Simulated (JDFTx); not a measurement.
# ThAs (Fm-3m) in JDFTx: reference runs

Aim: a first look at ThAs with PBE, on the cell as given and on a disturbed one.

Program: JDFTx 1.7.0 (patched build). These are calculated values, not measurements. Logs are shortened: lines on timing, memory, paths and dates and some standing lists are left out, and cuts for length are marked. The log counts tension as positive stress, the text compression.

### 1 The crystal as given

The structure is cubic, space group Fm-3m (No. 225). Conventional cell: a = 5.972 Å, b = 5.972 Å, c = 5.972 Å, α = 90.00°, β = 90.00°, γ = 90.00°. Th (site symmetry m-3m) has 6 As at 2.99 Å as nearest neighbours. As (site symmetry m-3m) is surrounded by 6 Th at 2.99 Å.

### 2 Single point, PBE

The input, ThAs.in:

```
lattice \
    0.0000000000     5.6427222081     5.6427222081 \
    5.6427222081     0.0000000000     5.6427222081 \
    5.6427222081     5.6427222081     0.0000000000
coords-type Lattice
ion Th     0.0000000000     0.0000000000     0.0000000000 1
ion As     0.5000000000     0.5000000000     0.5000000000 1

ion-species pseudo/Th.upf
ion-species pseudo/As.upf
elec-cutoff 42 336
elec-ex-corr gga-PBE
kpoint-folding 8 8 8
elec-smearing Fermi 0.0018374661
elec-n-bands 26
electronic-SCF nIterations 100 energyDiffThreshold 1e-09
electronic-minimize nIterations 30 energyDiffThreshold 1e-7
converge-empty-states yes
forces-output-coords Cartesian

dump-name run.$VAR
dump End Ecomponents EigStats BandEigs Kpoints Forces Stress
```

Potentials or basis: unnamed-code-NC-SR-PBE (Th) + PseudoDojo-SR-PBE-0.5-standard (As).

Started as:

```bash
$ jdftx -c 1 -i ThAs.in -o ThAs.out
```

Output:

```text
[... set-up lines left out ...]
LCAOMinimize: Iter:   0  F: -266.6698847911090979  |grad|_K:  4.440e-03  alpha:  1.000e+00
	FillingsUpdate:  mu: +0.528945397  nElectrons: 37.000000
LCAOMinimize: Iter:   1  F: -266.7420148276313512  |grad|_K:  3.670e-03  alpha:  1.306e-01  linmin: -1.580e-01  cgtest:  9.377e-01
LCAOMinimize: Encountered beta<0, resetting CG.
[... 25 lines of inner loops ...]
LCAOMinimize: Iter:   9  F: -266.8749770366512735  |grad|_K:  5.714e-08  alpha:  7.469e-01  linmin: -2.560e-03  cgtest:  6.688e-03
	FillingsUpdate:  mu: +0.605120383  nElectrons: 37.000000
LCAOMinimize: Iter:  10  F: -266.8749770366945882  |grad|_K:  1.230e-08  alpha:  1.040e+00  linmin:  2.992e-02  cgtest: -4.428e-01
LCAOMinimize: Converged (|Delta F|<1.000000e-06 for 2 iters).

-------- Electronic minimization -----------
Will mix electronic density at each iteration.
	FillingsUpdate:  mu: +0.605120383  nElectrons: 37.000000
	FillingsUpdate:  mu: +0.591962944  nElectrons: 37.000000
SCF: Cycle:  0   F: -266.911459659403590   dF: -3.648e-02   |Residual|: 3.301e-02   |deigs|: 4.387e-03
	FillingsUpdate:  mu: +0.589345135  nElectrons: 37.000000
SCF: Cycle:  1   F: -266.913000979318269   dF: -1.541e-03   |Residual|: 1.575e-02   |deigs|: 8.740e-03
	FillingsUpdate:  mu: +0.587700001  nElectrons: 37.000000
SCF: Cycle:  2   F: -266.913266596474045   dF: -2.656e-04   |Residual|: 4.694e-03   |deigs|: 6.642e-03
	FillingsUpdate:  mu: +0.587895568  nElectrons: 37.000000
SCF: Cycle:  3   F: -266.913277308982117   dF: -1.071e-05   |Residual|: 1.632e-03   |deigs|: 1.152e-03
	FillingsUpdate:  mu: +0.587713689  nElectrons: 37.000000
SCF: Cycle:  4   F: -266.913282476687243   dF: -5.168e-06   |Residual|: 3.629e-04   |deigs|: 5.951e-04
	FillingsUpdate:  mu: +0.587724883  nElectrons: 37.000000
SCF: Cycle:  5   F: -266.913284690790704   dF: -2.214e-06   |Residual|: 2.336e-04   |deigs|: 5.737e-05
	FillingsUpdate:  mu: +0.587685424  nElectrons: 37.000000
SCF: Cycle:  6   F: -266.913285861317263   dF: -1.171e-06   |Residual|: 1.223e-04   |deigs|: 1.249e-04
	FillingsUpdate:  mu: +0.587694559  nElectrons: 37.000000
SCF: Cycle:  7   F: -266.913286393029239   dF: -5.317e-07   |Residual|: 6.767e-05   |deigs|: 4.384e-05
	FillingsUpdate:  mu: +0.587684684  nElectrons: 37.000000
SCF: Cycle:  8   F: -266.913286684087097   dF: -2.911e-07   |Residual|: 1.932e-05   |deigs|: 2.898e-05
	FillingsUpdate:  mu: +0.587683249  nElectrons: 37.000000
SCF: Cycle:  9   F: -266.913286837030057   dF: -1.529e-07   |Residual|: 2.907e-05   |deigs|: 7.696e-06
	FillingsUpdate:  mu: +0.587680449  nElectrons: 37.000000
SCF: Cycle: 10   F: -266.913286937498185   dF: -1.005e-07   |Residual|: 2.688e-05   |deigs|: 8.258e-06
	FillingsUpdate:  mu: +0.587679545  nElectrons: 37.000000
SCF: Cycle: 11   F: -266.913286996137231   dF: -5.864e-08   |Residual|: 3.480e-05   |deigs|: 3.975e-06
	FillingsUpdate:  mu: +0.587675341  nElectrons: 37.000000
SCF: Cycle: 12   F: -266.913287037817668   dF: -4.168e-08   |Residual|: 1.588e-05   |deigs|: 1.353e-05
	FillingsUpdate:  mu: +0.587674277  nElectrons: 37.000000
SCF: Cycle: 13   F: -266.913287059474612   dF: -2.166e-08   |Residual|: 1.226e-05   |deigs|: 3.507e-06
	FillingsUpdate:  mu: +0.587675292  nElectrons: 37.000000
SCF: Cycle: 14   F: -266.913287075372580   dF: -1.590e-08   |Residual|: 2.356e-05   |deigs|: 3.558e-06
	FillingsUpdate:  mu: +0.587675336  nElectrons: 37.000000
SCF: Cycle: 15   F: -266.913287084320189   dF: -8.948e-09   |Residual|: 2.854e-05   |deigs|: 1.147e-06
	FillingsUpdate:  mu: +0.587675951  nElectrons: 37.000000
SCF: Cycle: 16   F: -266.913287089710764   dF: -5.391e-09   |Residual|: 3.570e-05   |deigs|: 2.153e-06
	FillingsUpdate:  mu: +0.587675710  nElectrons: 37.000000
SCF: Cycle: 17   F: -266.913287092455903   dF: -2.745e-09   |Residual|: 3.650e-05   |deigs|: 1.066e-06
	FillingsUpdate:  mu: +0.587674489  nElectrons: 37.000000
SCF: Cycle: 18   F: -266.913287095642431   dF: -3.187e-09   |Residual|: 3.090e-05   |deigs|: 4.324e-06
	FillingsUpdate:  mu: +0.587679872  nElectrons: 37.000000
SCF: Cycle: 19   F: -266.913287089566040   dF: +6.076e-09   |Residual|: 6.623e-05   |deigs|: 1.562e-05
	FillingsUpdate:  mu: +0.587674772  nElectrons: 37.000000
SCF: Cycle: 20   F: -266.913287096733825   dF: -7.168e-09   |Residual|: 3.676e-05   |deigs|: 1.507e-05
	FillingsUpdate:  mu: +0.587672291  nElectrons: 37.000000
SCF: Cycle: 21   F: -266.913287099508295   dF: -2.774e-09   |Residual|: 2.094e-05   |deigs|: 7.329e-06
	FillingsUpdate:  mu: +0.587671407  nElectrons: 37.000000
SCF: Cycle: 22   F: -266.913287100419666   dF: -9.114e-10   |Residual|: 1.443e-05   |deigs|: 2.692e-06
	FillingsUpdate:  mu: +0.587671252  nElectrons: 37.000000
SCF: Cycle: 23   F: -266.913287100844741   dF: -4.251e-10   |Residual|: 1.390e-05   |deigs|: 5.116e-07
SCF: Converged (|Delta E|<1.000000e-09 for 2 iters).

Setting wave functions to eigenvectors of Hamiltonian
Converging empty states (this may take a while): |deigs|: 1.502e-05

# Stress tensor in Cartesian coordinates [Eh/a0^3]:
[ -7.39629e-05            0            0  ]
[            0 -7.39629e-05            0  ]
[            0            0 -7.39629e-05  ]

# Ionic positions in lattice coordinates:
ion Th   0.000000000000000   0.000000000000000   0.000000000000000 1
ion As   0.500000000000000   0.500000000000000   0.500000000000000 1

# Forces in Cartesian coordinates:
force Th  -0.000000000000000  -0.000000000000000   0.000000000000000 1
force As  -0.000000000000000   0.000000000000000   0.000000000000000 1

# Energy components:
   Eewald =     -175.8854489082983150
       EH =       66.3935977491277214
     Eloc =     -199.6184569494299126
      Enl =      -66.5969137559464599
      Exc =      -41.8261751483862056
 Exc_core =       12.7224797701394579
       KE =      137.8981567236588148
-------------------------------------
     Etot =     -266.9127605191349062
       TS =        0.0005265817098177
-------------------------------------
        F =     -266.9132871008447410

IonicMinimize: Iter:   0  F: -266.913287100844741  |grad|_K:  1.801e-40
IonicMinimize: Converged (|grad|_K<1.000000e-04).

#--- Lowdin population analysis ---
# oxidation-state Th +0.140
# oxidation-state As -0.102

Dumping 'run.eigStats' ...
	eMin: -2.503744 at state 20 ( [ +0.000000 +0.500000 +0.500000 ] spin 0 )
	HOMO: +0.585701 at state 25 ( [ +0.125000 +0.375000 -0.375000 ] spin 0 )
	mu  : +0.587667
	LUMO: +0.589031 at state 1 ( [ +0.000000 +0.000000 +0.125000 ] spin 0 )
	eMax: +0.723133 at state 28 ( [ +0.250000 +0.500000 -0.250000 ] spin 0 )
	HOMO-LUMO gap: +0.003330
	Optical gap  : +0.040582 at state 5 ( [ +0.000000 +0.125000 +0.125000 ] spin 0 )
Done!
```

Run time: 2.9 min. Hardware: 1 thread of AMD EPYC 9R14 (Zen 4), shared host; peak memory 0.22 GiB.

What came out:

```yaml
Free_energy: -7263.0805 eV
Pressure: 2.2 GPa
Band_gap_on_the_k_mesh: none (metal or under the smearing width)
Loewdin_charges: Th +0.14; As -0.10 e
```

Caveat: spin-orbit coupling is left out, which moves the levels of the heavy elements.

### 3 Single point, PBE (atoms moved at random, drawn with an rms of 0.05 Å)

ThAs.in, as its differences from that of step 2:

```diff
@@ -5,4 +5,4 @@
 coords-type Lattice
-ion Th     0.0000000000     0.0000000000     0.0000000000 1
-ion As     0.5000000000     0.5000000000     0.5000000000 1
+ion Th     0.0088370000    -0.0103690000     0.0132130000 1
+ion As     0.4995890000     0.5175300000     0.4897960000 1
```

Potentials or basis: unnamed-code-NC-SR-PBE (Th) + PseudoDojo-SR-PBE-0.5-standard (As).

Started as:

```bash
$ jdftx -c 1 -i ThAs.in -o ThAs.out
```

Output:

```text
[... set-up lines left out ...]
LCAOMinimize: Iter:   0  F: -266.6679141875727623  |grad|_K:  1.483e-03  alpha:  1.000e+00
	FillingsUpdate:  mu: +0.529569250  nElectrons: 37.000000
LCAOMinimize: Iter:   1  F: -266.7406137692194079  |grad|_K:  1.223e-03  alpha:  1.318e-01  linmin: -1.825e-01  cgtest:  9.371e-01
LCAOMinimize: Encountered beta<0, resetting CG.
[... 25 lines of inner loops ...]
LCAOMinimize: Iter:   9  F: -266.8726923662379136  |grad|_K:  5.639e-08  alpha:  6.884e-01  linmin:  1.020e-04  cgtest: -1.936e-03
	FillingsUpdate:  mu: +0.605126069  nElectrons: 37.000000
LCAOMinimize: Iter:  10  F: -266.8726923664979722  |grad|_K:  7.083e-09  alpha:  6.091e-01  linmin: -6.435e-03  cgtest:  3.428e-02
LCAOMinimize: Converged (|Delta F|<1.000000e-06 for 2 iters).

-------- Electronic minimization -----------
Will mix electronic density at each iteration.
	FillingsUpdate:  mu: +0.605126069  nElectrons: 37.000000
	FillingsUpdate:  mu: +0.591997744  nElectrons: 37.000000
SCF: Cycle:  0   F: -266.909539039409538   dF: -3.685e-02   |Residual|: 3.316e-02   |deigs|: 4.446e-03
	FillingsUpdate:  mu: +0.589348439  nElectrons: 37.000000
SCF: Cycle:  1   F: -266.911111479670069   dF: -1.572e-03   |Residual|: 1.591e-02   |deigs|: 8.659e-03
	FillingsUpdate:  mu: +0.587677096  nElectrons: 37.000000
SCF: Cycle:  2   F: -266.911388101993452   dF: -2.766e-04   |Residual|: 4.751e-03   |deigs|: 6.670e-03
	FillingsUpdate:  mu: +0.587888936  nElectrons: 37.000000
SCF: Cycle:  3   F: -266.911398767785386   dF: -1.067e-05   |Residual|: 1.723e-03   |deigs|: 1.217e-03
	FillingsUpdate:  mu: +0.587694287  nElectrons: 37.000000
SCF: Cycle:  4   F: -266.911404039023978   dF: -5.271e-06   |Residual|: 3.524e-04   |deigs|: 6.505e-04
	FillingsUpdate:  mu: +0.587716173  nElectrons: 37.000000
SCF: Cycle:  5   F: -266.911406605672312   dF: -2.567e-06   |Residual|: 2.657e-04   |deigs|: 9.557e-05
	FillingsUpdate:  mu: +0.587677422  nElectrons: 37.000000
SCF: Cycle:  6   F: -266.911408395128831   dF: -1.789e-06   |Residual|: 7.908e-05   |deigs|: 1.224e-04
	FillingsUpdate:  mu: +0.587676621  nElectrons: 37.000000
SCF: Cycle:  7   F: -266.911409166352598   dF: -7.712e-07   |Residual|: 6.305e-05   |deigs|: 2.570e-05
	FillingsUpdate:  mu: +0.587666849  nElectrons: 37.000000
SCF: Cycle:  8   F: -266.911409602607137   dF: -4.363e-07   |Residual|: 2.800e-05   |deigs|: 2.745e-05
	FillingsUpdate:  mu: +0.587661001  nElectrons: 37.000000
SCF: Cycle:  9   F: -266.911409808969211   dF: -2.064e-07   |Residual|: 1.550e-05   |deigs|: 1.872e-05
	FillingsUpdate:  mu: +0.587661089  nElectrons: 37.000000
SCF: Cycle: 10   F: -266.911409932042147   dF: -1.231e-07   |Residual|: 3.130e-05   |deigs|: 5.912e-06
	FillingsUpdate:  mu: +0.587656459  nElectrons: 37.000000
SCF: Cycle: 11   F: -266.911410002933792   dF: -7.089e-08   |Residual|: 1.308e-05   |deigs|: 1.450e-05
	FillingsUpdate:  mu: +0.587655074  nElectrons: 37.000000
SCF: Cycle: 12   F: -266.911410035250583   dF: -3.232e-08   |Residual|: 1.253e-05   |deigs|: 5.143e-06
	FillingsUpdate:  mu: +0.587653355  nElectrons: 37.000000
SCF: Cycle: 13   F: -266.911410054829787   dF: -1.958e-08   |Residual|: 6.095e-06   |deigs|: 5.700e-06
	FillingsUpdate:  mu: +0.587651387  nElectrons: 37.000000
SCF: Cycle: 14   F: -266.911410066089161   dF: -1.126e-08   |Residual|: 3.419e-06   |deigs|: 6.357e-06
	FillingsUpdate:  mu: +0.587652265  nElectrons: 37.000000
SCF: Cycle: 15   F: -266.911410072854437   dF: -6.765e-09   |Residual|: 5.442e-06   |deigs|: 2.839e-06
	FillingsUpdate:  mu: +0.587650949  nElectrons: 37.000000
SCF: Cycle: 16   F: -266.911410077263213   dF: -4.409e-09   |Residual|: 1.031e-06   |deigs|: 4.250e-06
	FillingsUpdate:  mu: +0.587651260  nElectrons: 37.000000
SCF: Cycle: 17   F: -266.911410079871132   dF: -2.608e-09   |Residual|: 2.682e-06   |deigs|: 1.158e-06
	FillingsUpdate:  mu: +0.587650705  nElectrons: 37.000000
SCF: Cycle: 18   F: -266.911410081632710   dF: -1.762e-09   |Residual|: 3.088e-07   |deigs|: 1.954e-06
	FillingsUpdate:  mu: +0.587650807  nElectrons: 37.000000
SCF: Cycle: 19   F: -266.911410082757357   dF: -1.125e-09   |Residual|: 1.536e-06   |deigs|: 7.629e-07
	FillingsUpdate:  mu: +0.587650545  nElectrons: 37.000000
SCF: Cycle: 20   F: -266.911410083473299   dF: -7.159e-10   |Residual|: 4.510e-07   |deigs|: 1.043e-06
	FillingsUpdate:  mu: +0.587650455  nElectrons: 37.000000
SCF: Cycle: 21   F: -266.911410083910710   dF: -4.374e-10   |Residual|: 2.874e-07   |deigs|: 8.175e-07
SCF: Converged (|Delta E|<1.000000e-09 for 2 iters).

Setting wave functions to eigenvectors of Hamiltonian
Converging empty states (this may take a while): |deigs|: 6.695e-07

# Stress tensor in Cartesian coordinates [Eh/a0^3]:
[ -7.47049e-05 -1.47181e-06  8.20924e-07  ]
[ -1.47181e-06 -0.000105846  -6.1871e-06  ]
[  8.20924e-07  -6.1871e-06 -8.44649e-05  ]

# Ionic positions in lattice coordinates:
ion Th   0.008837000000000  -0.010369000000000   0.013213000000000 1
ion As   0.499589000000000   0.517530000000000   0.489796000000000 1

# Forces in Cartesian coordinates:
force Th   0.002037619014940  -0.015210174965503   0.008545628506632 1
force As  -0.002036879865920   0.015217078497949  -0.008546453142116 1

# Energy components:
   Eewald =     -175.7975569109127605
       EH =       66.4803688772619950
     Eloc =     -199.7979050699019581
      Enl =      -66.5976060271049164
      Exc =      -41.8281601059107402
 Exc_core =       12.7224798731779050
       KE =      137.9075078716103917
-------------------------------------
     Etot =     -266.9108714917800853
       TS =        0.0005385921306326
-------------------------------------
        F =     -266.9114100839107095

IonicMinimize: Iter:   0  F: -266.911410083910710  |grad|_K:  1.014e-02
IonicMinimize: None of the convergence criteria satisfied after 0 iterations.

#--- Lowdin population analysis ---
# oxidation-state Th +0.136
# oxidation-state As -0.098

Dumping 'run.eigStats' ...
	eMin: -2.503470 at state 33 ( [ +0.000000 +0.500000 +0.500000 ] spin 0 )
	HOMO: +0.586982 at state 63 ( [ +0.125000 +0.375000 -0.375000 ] spin 0 )
	mu  : +0.587650
	LUMO: +0.588103 at state 41 ( [ +0.125000 +0.000000 -0.125000 ] spin 0 )
	eMax: +0.722348 at state 136 ( [ +0.250000 +0.500000 -0.250000 ] spin 0 )
	HOMO-LUMO gap: +0.001121
	Optical gap  : +0.037402 at state 6 ( [ +0.000000 +0.125000 +0.125000 ] spin 0 )
Done!
```

Wall time 24 min (1 thread of AMD EPYC 9R14 (Zen 4), shared host); peak memory 1.5 GiB.

What came out:

```
Free energy            : -7263.0295 eV
Pressure               : 2.6 GPa
Largest force          : 0.904 eV/Å
Band gap on the k mesh : none (metal or under the smearing width)
Loewdin charges        : Th +0.14; As -0.10 e
```

Forces in eV/Å, atoms in the order of the input:
```
Th   0.105 -0.782  0.439
As  -0.105  0.782 -0.439
```

Stress tensor (GPa, compression positive):
```
 2.20  0.04 -0.02
 0.04  3.11  0.18
-0.02  0.18  2.48
```

Levels at points of the mesh, in eV from the Fermi level:
```tsv
k point	band 16	band 17	band 18	band 19	band 20	band 21	band 22	band 23
(0.00, 0.00, 0.00)	-1.64	-1.63	-1.61	0.16	0.20	0.22	1.09	1.33
(0.00, 0.00, 0.50)	-5.19	-3.37	-3.37	0.90	1.44	1.44	2.09	2.10
(0.00, 0.50, 0.00)	-5.18	-3.38	-3.37	0.90	1.44	1.45	2.10	2.10
(0.00, 0.50, 0.50)	-2.18	-2.06	-1.57	-1.30	1.71	1.78	1.95	1.97
(0.50, 0.00, 0.00)	-5.19	-3.36	-3.35	0.90	1.44	1.44	2.08	2.10
(0.50, 0.00, 0.50)	-2.04	-2.01	-1.56	-1.47	1.71	1.75	1.96	1.97
(0.50, 0.50, 0.00)	-2.14	-2.05	-1.56	-1.35	1.71	1.77	1.95	1.97
(0.50, 0.50, 0.50)	-5.19	-3.36	-3.34	0.90	1.44	1.44	2.08	2.10
```

Caveat: spin-orbit coupling is left out, which moves the levels of the heavy elements.
